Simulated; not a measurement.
TiFe:

```
Fe Ti
1.0
     2.97600    0.00000    0.00000
     0.00000    2.97600    0.00000
     0.00000    0.00000    2.97600
Fe Ti
1 1
Direct
  0.00000 0.00000 0.00000
  0.50000 0.50000 0.50000
```

Base run:

- Program: an electronic-structure code
- Functional: PBEsol
- Potentials or basis: built-in PAW
- Cutoff: 420 eV (not typed: the program's choice for these potentials)
- k mesh: 8 × 8 × 8
- Occupations: fermi-dirac, width 0.05 eV
- Spin: collinear spin, ferromagnetic start
- Starting moments: [0.75, 0.25] μB
- Fixed moment: 1 μB

Its results: pressure -5.0 GPa; site moments Fe +1.38; Ti -0.29 μB.

Problem. The run is repeated on the same cell with these changes: fixed moment from 1 μB to 4 μB; moments at the start from [0.75, 0.25] to [3.0, 1.0]. What comes out?

Solution. Pressure 18.4 GPa; site moments Fe +2.86; Ti +0.67 μB.

Caveats: the total moment is fixed, so each spin has its own Fermi level; the PAW data sets come from PBE, with cores solved anew for the run's functional, which leaves a small shift of forces and pressure; the thresholds are loose for stress; the starting moments weren't kept (some runs).

Cost: two timed runs behind this (PBEsol single point; inputs of 2 atoms) took 1.3 s of wall time each, on 2 threads of Arm Neoverse V2. Launch command: `dft run input.yaml --threads 2 --pin off --max-ram 5632MiB --backend cpu --events-out ev --progress --plain --runs-dir out`. The hosts were shared with other jobs. The program was a development build.
